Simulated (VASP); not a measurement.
# SbBr3 (Pnma) in VASP: single point with PBE+D3(BJ)

Aim: the single point of SbBr3 with PBE+D3(BJ).

All numbers are computed with VASP 6.6.1; they aren't measurements. Logs are shortened: lines on timing, memory, paths and dates and some standing lists are left out, and cuts for length are marked.

**1. Starting point**

It takes space group Pnma (No. 62, orthorhombic). The conventional cell has a = 8.059 Å, b = 9.669 Å, c = 6.723 Å, α = 90.00°, β = 90.00°, γ = 90.00°. Sb (site symmetry m) has 3 Br at 2.56 to 2.59 Å as nearest neighbours. Around Br (site symmetry 1) lie 1 Sb at 2.59 Å. Br (site symmetry m) is surrounded by 1 Sb at 2.56 Å.

The cell comes from a database or a generator and needn't be the stable form of this composition.

**2. Single point, PBE+D3(BJ)**

The input, INCAR:

```
PREC     = Accurate       # precision mode
ENCUT    = 520            # plane-wave cutoff, eV
EDIFF    = 1E-6           # SCF threshold, eV
ISMEAR   = 0              # smearing method
SIGMA    = 0.02           # smearing width, eV
LREAL    = Auto         
LASPH    = True           # aspherical terms in the spheres
NELM     = 100            # most SCF steps
ALGO     = Fast           # electronic algorithm
ISIF     = 2              # what is computed and relaxed
LWAVE    = False          # write WAVECAR
LCHARG   = False          # write CHGCAR
GGA      = PE             # functional
IVDW     = 12             # dispersion correction
NBANDS   = 66             # bands
```

The input, KPOINTS:

```
Automatic mesh
0
Gamma
  4 2 4
```

The input, POSCAR:

```
SbBr3
1.0
    8.0588037697      0.0000000000      0.0000000000
    0.0000000000      9.6686119592      0.0000000000
    0.0000000000      0.0000000000      6.7227724450
Sb Br
4 12
Direct
    0.4795191815      0.2500000000      0.4806363169
    0.0204808185      0.7500000000      0.9806363169
    0.5204808185      0.7500000000      0.5193636831
    0.9795191815      0.2500000000      0.0193636831
    0.3148615212      0.9371449017      0.6417107927
    0.0650241949      0.2500000000      0.6531380189
    0.1851384788      0.0628550983      0.1417107927
    0.1851384788      0.4371449017      0.1417107927
    0.4349758051      0.7500000000      0.1531380189
    0.9349758051      0.7500000000      0.3468619811
    0.6851384788      0.0628550983      0.3582892073
    0.8148615212      0.9371449017      0.8582892073
    0.6851384788      0.4371449017      0.3582892073
    0.8148615212      0.5628550983      0.8582892073
    0.3148615212      0.5628550983      0.6417107927
    0.5650241949      0.2500000000      0.8468619811
```

Potentials or basis: VASP PAW PBE potentials, release 64 (Sb, Br).

Run with:

```sh
$ cat potpaw_PBE.64/Sb/POTCAR potpaw_PBE.64/Br/POTCAR > POTCAR
$ mpirun -np 1 vasp_std > vasp.out
```

OUTCAR:

```text
PREC = Accurate
   ENCUT = 520
   EDIFF = 1E-6
   ISMEAR = 0
   LREAL = Auto
   LASPH = True
   NELM = 100
   ISIF = 2
   GGA = PE
   IVDW = 12
 IVDW          = 12

 ion  position               nearest neighbor table
   1  0.480  0.250  0.481-  16 2.56  13 2.59  11 2.59
   2  0.020  0.750  0.981-  10 2.56  12 2.59  14 2.59
   3  0.520  0.750  0.519-   9 2.56   5 2.59  15 2.59
   4  0.980  0.250  0.019-   6 2.56   7 2.59   8 2.59
   5  0.315  0.937  0.642-   3 2.59
   6  0.065  0.250  0.653-   4 2.56
   7  0.185  0.063  0.142-   4 2.59
   8  0.185  0.437  0.142-   4 2.59
   9  0.435  0.750  0.153-   3 2.56
  10  0.935  0.750  0.347-   2 2.56
  11  0.685  0.063  0.358-   1 2.59
  12  0.815  0.937  0.858-   2 2.59
  13  0.685  0.437  0.358-   1 2.59
  14  0.815  0.563  0.858-   2 2.59
  15  0.315  0.563  0.642-   3 2.59
  16  0.565  0.250  0.847-   1 2.56

  LATTYP: Found a simple orthorhombic cell.
 ALAT       =     6.7227724450
 B/A-ratio  =     1.1987321950
 C/A-ratio  =     1.4381881937

  Lattice vectors:

 A1 = (   0.0000000000,   0.0000000000,   6.7227724450)
 A2 = (   8.0588037697,   0.0000000000,   0.0000000000)
 A3 = (   0.0000000000,   9.6686119592,   0.0000000000)

Analysis of symmetry for initial positions (statically):
=====================================================================
 Subroutine PRICEL returns:
 Original cell was already a primitive cell.

 Routine SETGRP: Setting up the symmetry group for a
 simple orthorhombic supercell.

 Subroutine GETGRP returns: Found  8 space group operations
 (whereof  2 operations were pure point group operations)
 out of a pool of  8 trial point group operations.

The static configuration has the point symmetry S_2 .
 The point group associated with its full space group is D_2h.

Analysis of symmetry for dynamics (positions and initial velocities):
=====================================================================
 Subroutine PRICEL returns:
 Original cell was already a primitive cell.

 Routine SETGRP: Setting up the symmetry group for a
 simple orthorhombic supercell.

 Subroutine GETGRP returns: Found  8 space group operations
 (whereof  2 operations were pure point group operations)
 out of a pool of  8 trial point group operations.

The dynamic configuration has the point symmetry S_2 .
 The point group associated with its full space group is D_2h.

 Subroutine INISYM returns: Found  8 space group operations
 (whereof  2 operations are pure point group operations),
 and found     1 'primitive' translations

----------------------------------------------------------------------------------------

                                     Primitive cell

  volume of cell :     523.8213

  direct lattice vectors                    reciprocal lattice vectors
     8.058803770  0.000000000  0.000000000     0.124087895  0.000000000  0.000000000
     0.000000000  9.668611959  0.000000000     0.000000000  0.103427462  0.000000000
     0.000000000  0.000000000  6.722772445     0.000000000  0.000000000  0.148748155

  length of vectors
     8.058803770  9.668611959  6.722772445     0.124087895  0.103427462  0.148748155

  position of ions in fractional coordinates (direct lattice)
     0.479519182  0.250000000  0.480636317
     0.020480818  0.750000000  0.980636317
     0.520480818  0.750000000  0.519363683
     0.979519182  0.250000000  0.019363683
     0.314861521  0.937144902  0.641710793
     0.065024195  0.250000000  0.653138019
[... 8 lines left out ...]
     0.314861521  0.562855098  0.641710793
     0.565024195  0.250000000  0.846861981

  ion indices of the primitive-cell ions
   primitive index   ion index
                 1           1
                 2           2
                 3           3
                 4           4
                 5           5
                 6           6
[... 8 lines left out ...]
                15          15
                16          16

----------------------------------------------------------------------------------------

 KPOINTS: Automatic mesh

Automatic generation of k-mesh.
 Grid dimensions read from file:
 generate k-points for:    4    2    4

 Generating k-lattice:

  Cartesian coordinates                     Fractional coordinates (reciprocal lattice)
     0.031021974  0.000000000  0.000000000     0.250000000  0.000000000  0.000000000
     0.000000000  0.051713731  0.000000000     0.000000000  0.500000000  0.000000000
     0.000000000  0.000000000  0.037187039     0.000000000  0.000000000  0.250000000

  Length of vectors
     0.031021974  0.051713731  0.037187039

  Shift w.r.t. Gamma in fractional coordinates (k-lattice)
     0.000000000  0.000000000  0.000000000

 Subroutine IBZKPT returns following result:
 ===========================================

 Found     18 irreducible k-points:

 Following reciprocal coordinates:
            Coordinates               Weight
  0.000000  0.000000  0.000000      1.000000
  0.250000  0.000000  0.000000      2.000000
  0.500000  0.000000  0.000000      1.000000
  0.000000  0.500000  0.000000      1.000000
  0.250000  0.500000  0.000000      2.000000
  0.500000  0.500000  0.000000      1.000000
[... 10 lines left out ...]
  0.250000  0.500000  0.500000      2.000000
  0.500000  0.500000  0.500000      1.000000
   k-points           NKPTS =     18   k-points in BZ     NKDIM =     18   number of bands    NBANDS=     66
   number of dos      NEDOS =    301   number of ions     NIONS =     16
   total plane-waves  NPLWV = 216000
   dimension x,y,z NGX =    60 NGY =   72 NGZ =   50
   dimension x,y,z NGXF=   120 NGYF=  144 NGZF=  100
   ions per type =               4  12
   NGX,Y,Z   is equivalent  to a cutoff of  12.38, 12.38, 12.36 a.u.
   NGXF,Y,Z  is equivalent  to a cutoff of  24.75, 24.76, 24.73 a.u.
 SYSTEM =  unknown system
   PREC   = accura    normal or accurate (medium, high low for compatibility)
   ISTART =      0    job   : 0-new  1-cont  2-samecut
   ICHARG =      2    charge: 1-file 2-atom 10-const
   ISPIN  =      1    spin polarized calculation?
   LNONCOLLINEAR =      F non collinear calculations
   LSORBIT =      F    spin-orbit coupling
   LASPH  =      T    aspherical Exc in radial PAW
   ENCUT  =  520.0 eV  38.22 Ry    6.18 a.u.  14.98 17.98 12.50*2*pi/ulx,y,z
   NELM   =    100;   NELMIN=  2; NELMDL= -5     # of ELM steps
   EDIFF  = 0.1E-05   stopping-criterion for ELM
   LREAL  =      T    real-space projection
   EDIFFG = 0.1E-04   stopping-criterion for IOM
   NSW    =      0    number of steps for IOM
   IBRION =     -1    ionic relax: 0-MD 1-quasi-New 2-CG
   NFREE  =      0    steps in history (QN), initial steepest desc. (CG)
   ISIF   =      2    stress and relaxation
   ISYM   =      2    0-nonsym 1-usesym 2-fastsym
   POTIM  = 0.5000    time-step for ionic-motion
   TEBEG  =    0.0;   TEEND  =   0.0 temperature during run
   PSTRESS=    0.0 pullay stress
   NELECT =     104.0000    total number of electrons
   NUPDOWN=      -1.0000    fix difference up-down
   EMIN   =  10.00;   EMAX   =-10.00  energy-range for DOS
   EFERMI =   0.00;   METHOD = LEGACY
   ISMEAR =     0;   SIGMA  =   0.02  broadening in eV -4-tet -1-fermi 0-gaus
   EFERMI_NEDOS =   21; number of points for ismear=-14 and -15
   IALGO  =     68    algorithm
   IMIX   =      4    mixing-type and parameters
     AMIX     =   0.40;   BMIX     =  1.00
     AMIX_MAG =   1.60;   BMIX_MAG =  1.00
  volume/ion in A,a.u.               =      32.74       220.93
  Fermi-wavevector in a.u.,A,eV,Ry     =   0.955047  1.804778 12.410084  0.912115
  Thomas-Fermi vector in A             =   2.083849
   LORBIT       =      0    0 simple, 1 ext, 2 COOP (PROOUT), +10 PAW based schemes
   GGA     = PE    functional components
   LHFCALC =     F    Hartree Fock is set to
   AEXX    =    0.0000 exact exchange contribution
   IVDW    =    12    specifies the selected vdW correction
   LEPSILON=     F    determine dielectric tensor
   LRPA    =     F    only Hartree local field effects (RPA)
 non-spin polarized calculation
 RMM-DIIS sequential band-by-band and
 Gauss-broadening in eV      SIGMA  =   0.02
  energy-cutoff  :      520.00
  volume of cell :      523.82
 maximum number of plane-waves:     14128
 NGX is ok and might be reduce to    60
   NGX = 29   NGY = 35   NGZ = 25

 number of electron     103.9999977 magnetization

 Free energy of the ion-electron system (eV)
  ---------------------------------------------------
  ext. energy  EPLUGINS =         0.00000000
  ---------------------------------------------------
  free energy    TOTEN  =       -45.55804233 eV

  energy without entropy =      -45.55804233  energy(sigma->0) =      -45.55804233

 E-fermi :   1.0349     XC(G=0):  -8.2680

 val. band max:        0.8978714382   @ k =   0.0000   0.5000   0.0000
 cond. band min:       3.7042495294   @ k =   0.0000   0.0000   0.0000
 fundamental gap:      2.8063780912
 Fermi energy:         1.0349085851

 k-point     1 :       0.0000    0.0000    0.0000
  band No.  band energies     occupation
      1     -13.4550      2.00000
      2     -13.0490      2.00000
      3     -13.0225      2.00000
      4     -12.9841      2.00000
      5     -12.7417      2.00000
      6     -12.6195      2.00000
[... 56 lines left out ...]
     63       5.0661      0.00000
     64       5.3246      0.00000

 k-point     2 :       0.2500    0.0000    0.0000
  band No.  band energies     occupation
      1     -13.4145      2.00000
      2     -13.1633      2.00000
      3     -12.9722      2.00000
      4     -12.9634      2.00000
      5     -12.7180      2.00000
      6     -12.6110      2.00000
[... 56 lines left out ...]
     63       5.1316      0.00000
     64       5.4009      0.00000

 k-point     3 :       0.5000    0.0000    0.0000
  band No.  band energies     occupation
      1     -13.3053      2.00000
      2     -13.3053      2.00000
      3     -12.9526      2.00000
      4     -12.9526      2.00000
      5     -12.6543      2.00000
      6     -12.6543      2.00000
[... 994 lines left out ...]
     63       5.2010      0.00000
     64       5.2010      0.00000

 k-point    18 :       0.5000    0.5000    0.5000
  band No.  band energies     occupation
      1     -13.0927      2.00000
      2     -13.0927      2.00000
      3     -13.0927      2.00000
      4     -13.0927      2.00000
      5     -12.6456      2.00000
      6     -12.6456      2.00000
[... 56 lines left out ...]
     63       4.9481      0.00000
     64       4.9481      0.00000
 [bands above 64 left out]

------------------------ aborting loop because EDIFF is reached ----------------------------------------

 Edisp (eV)   -4.23825

 E8    (eV) :    -1.7711

  FORCE on cell =-STRESS in cart. coord.  units (eV):
  Direction    XX          YY          ZZ          XY          YZ          ZX
  --------------------------------------------------------------------------------------
  -------------------------------------------------------------------------------------
  Total       0.08244    -0.17987     0.14599     0.00000     0.00000     0.00000
  in kB       0.25216    -0.55015     0.44654     0.00000     0.00000     0.00000
  external pressure =        0.05 kB  Pullay stress =        0.00 kB

 VOLUME and BASIS-vectors are now :
 -----------------------------------------------------------------------------
  energy-cutoff  :      520.00
  volume of cell :      523.82
      direct lattice vectors                 reciprocal lattice vectors
     8.058803770  0.000000000  0.000000000     0.124087895  0.000000000  0.000000000
     0.000000000  9.668611959  0.000000000     0.000000000  0.103427462  0.000000000
     0.000000000  0.000000000  6.722772445     0.000000000  0.000000000  0.148748155

 POSITION                                       TOTAL-FORCE (eV/Angst)
 -----------------------------------------------------------------------------------
      3.86435      2.41715      3.23121        -0.039722      0.000000     -0.009111
      0.16505      7.25146      6.59259         0.039722      0.000000     -0.009111
      4.19445      7.25146      3.49156         0.039722      0.000000      0.009111
      7.89375      2.41715      0.13018        -0.039722      0.000000      0.009111
      2.53741      9.06089      4.31408        -0.011408      0.000572      0.007159
      0.52402      2.41715      4.39090         0.011952      0.000000     -0.010098
[... 8 lines left out ...]
      2.53741      5.44203      4.31408        -0.011408     -0.000572      0.007159
      4.55342      2.41715      5.69326         0.011952     -0.000000      0.010098
 -----------------------------------------------------------------------------------
    total drift:                               -0.000000     -0.000000     -0.000000

  FREE ENERGIE OF THE ION-ELECTRON SYSTEM (eV)
  ---------------------------------------------------
  free  energy   TOTEN  =       -49.7962963747 eV

  energy  without entropy=      -49.7962963747  energy(sigma->0) =      -49.79629637
```

Run time: 6.3 min. Hardware: 1 thread of Intel Xeon 6975P-C (Granite Rapids), shared host; peak memory 0.7 GiB.

Results:

| Property | Result |
| --- | --- |
| Free energy | -49.7963 eV |
| Pressure | 0.0 GPa |
| Largest force | 0.041 eV/Å |
| Band gap on the k mesh | 2.81 eV, indirect (least direct gap 2.95 eV) |
| Dispersion energy per atom | -0.265 eV |

Forces in eV/Å, atoms in the order of the input:
```
Sb  -0.040  0.000 -0.009
Sb   0.040  0.000 -0.009
Sb   0.040  0.000  0.009
Sb  -0.040  0.000  0.009
Br  -0.011  0.001  0.007
Br   0.012  0.000 -0.010
Br   0.011 -0.001  0.007
Br   0.011  0.001  0.007
Br  -0.012  0.000 -0.010
Br  -0.012  0.000  0.010
Br   0.011 -0.001 -0.007
Br  -0.011  0.001 -0.007
Br   0.011  0.001 -0.007
Br  -0.011 -0.001 -0.007
Br  -0.011 -0.001  0.007
Br   0.012  0.000  0.010
```

Stress tensor (GPa, compression positive):
```
 0.03  0.00  0.00
 0.00 -0.06  0.00
 0.00  0.00  0.04
```

Levels at points of the mesh, in eV from the valence-band top:
```
           k point  band 49  band 50  band 51  band 52  band 53  band 54  band 55  band 56
(0.00, 0.00, 0.00)    -0.25    -0.21    -0.15    -0.15     2.81     3.35     3.36     3.39
(0.50, 0.00, 0.00)    -0.25    -0.25    -0.14    -0.14     3.22     3.22     3.25     3.25
(0.00, 0.50, 0.00)    -0.17    -0.17     0.00     0.00     3.10     3.10     3.16     3.16
(0.50, 0.50, 0.00)    -0.11    -0.11    -0.11    -0.11     3.31     3.31     3.31     3.31
(0.00, 0.00, 0.50)    -0.36    -0.36    -0.20    -0.20     3.09     3.09     3.26     3.26
(0.50, 0.00, 0.50)    -0.27    -0.27    -0.23    -0.23     3.14     3.14     3.23     3.23
(0.00, 0.50, 0.50)    -0.39    -0.39    -0.29    -0.29     2.93     2.93     3.14     3.14
(0.50, 0.50, 0.50)    -0.28    -0.28    -0.28    -0.28     2.95     2.95     2.95     2.95
```

Caveat: spin-orbit coupling is left out, which moves the levels of the heavy elements. A hybrid or GW would open this gap; PBE tends to underestimate it.
